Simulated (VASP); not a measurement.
Crystal: MgAl2C2.

```
Al Mg C
1.0
     3.37700    0.00000    0.00000
    -1.68850    2.92457    0.00000
     0.00000    0.00000    5.81700
Al Mg C
2 1 2
Direct
  0.66667 0.33333 0.62270
  0.33333 0.66667 0.37730
  0.00000 0.00000 0.00000
  0.66667 0.33333 0.26540
  0.33333 0.66667 0.73460
```

* Program: VASP 6.6.1
* Task: single point
* Functional: PBE
* Potentials or basis: VASP PAW PBE potentials, release 64 (Al, Mg, C)
* Cutoff: 520 eV
* k mesh: 9 × 9 × 5
* Occupations: fermi-dirac, width 0.05 eV
* Spin: no spin polarisation

On this cell: pressure 2.9 GPa; largest force 3.074 eV/Å; band gap on the k mesh 1.64 eV, indirect (least direct gap 2.58 eV).

The same run follows on a disturbed copy (atoms moved at random, drawn with an rms of 0.05 Å):

```
Al Mg C
1.0
     3.37700    0.00000    0.00000
    -1.68850    2.92457    0.00000
     0.00000    0.00000    5.81700
Al Mg C
2 1 2
Cartesian
  1.6509 0.9017 3.6393
  0.0148 1.9026 2.1704
  0.0441 0.0651 0.0315
  1.6640 0.9846 1.5399
  -0.0210 1.9217 4.2724
```

Q: What does the disturbed cell give?

A: The energy moves by -8.9 meV/atom; pressure 2.7 GPa; largest force 2.939 eV/Å; band gap on the k mesh 1.55 eV, indirect (least direct gap 2.59 eV).

Forces in eV/Å, atoms in the order of the input:
```
Al   0.465  0.749  2.804
Al  -0.670  0.472 -2.403
Mg  -0.157 -0.274 -0.273
C    0.414 -0.562  0.693
C   -0.052 -0.385 -0.821
```

Stress tensor (GPa, compression positive):
```
 3.45 -1.47  0.42
-1.47  3.77  1.18
 0.42  1.18  1.01
```

Caveats: an odd mesh through Γ misses points on the zone boundary, where band edges often lie; forces of over 1 eV/Å show positions far from the minimum, so gaps and moduli don't describe the material at rest (some runs).

Time and hardware: of two timed runs behind this (PBE single point; inputs of 5 atoms), the shorter took 33 s of wall time and the longer 1.9 min, on one MPI rank of Intel Xeon Platinum 8559C (Emerald Rapids). Launch command: `mpirun -np 1 vasp_std > vasp.out`. The hosts were shared with other jobs, which can slow a run.
